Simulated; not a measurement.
A plane-wave DFT run (scalar-relativistic PAW potentials unless the input names others): input and command.

```yaml
crystal:
  lattice:
    - [13.0, 0.0, 0.0]
    - [0.0, 13.3, 0.0]
    - [0.0, 0.0, 2.6462817623]
  atoms:
    - { symbol: Pt, position: [0.5, 0.5, 0.0] }
    - { symbol: Pt, position: [0.5, 0.3110125605, 0.5] }
    - { symbol: Pt, position: [0.5, 0.6889874395, 0.5] }
    - { symbol: Pt, position: [0.3066852268, 0.5, 0.5] }
    - { symbol: Pt, position: [0.6933147732, 0.5, 0.5] }
    - { symbol: Pt, position: [0.3231503215, 0.3271235851, 0.0] }
    - { symbol: Pt, position: [0.3231503215, 0.6728764149, 0.0] }
    - { symbol: Pt, position: [0.6768496785, 0.3271235851, 0.0] }
    - { symbol: Pt, position: [0.6768496785, 0.6728764149, 0.0] }
basis:
  ecutwfc: 420
kpoints:
  mp_grid: { grid: [1, 1, 14] }
hamiltonian:
  xc: pbe
  pseudopotentials: { kind: nc }
scf:
  occupations: { method: gaussian, width: 0.05 }
  max_iter: 100
output:
  forces: true
  eigenvalues: true
  stress: true
magnetization:
  spin_polarized: true
  spin_orbit: true
```

```bash
dft run input.yaml --threads 4 --pin off --max-ram 11264MiB --backend cpu --events-out ev --progress --plain --runs-dir out
```

Problem. Will this input run?

Solution. The program refuses it, because of spin-orbit coupling on scalar files and without noncollinear: true (magnetization: not typed → {"spin_polarized": true, "spin_orbit": true}; hamiltonian.pseudopotentials: not typed → {"kind": "nc"}). Without those keys it is accepted.

Abridged log:
```
Error: 2 input errors — fix all and re-run
  1. inconsistent input (magnetization.spin_orbit, magnetization.noncollinear): true requires noncollinear: true — spin–orbit coupling acts on 2-spinor wavefunctions; set both flags
  2. inconsistent input (magnetization.spin_orbit, hamiltonian.pseudopotentials.kind): true requires a fully-relativistic hamiltonian.pseudopotentials.kind (nc_fr or paw_fr), or kind: all_electron without datasets and paw, which then solves Dirac's equation on LAPW. paw_fr resolves this project's PAW files (source: dft) by j as it reads them
```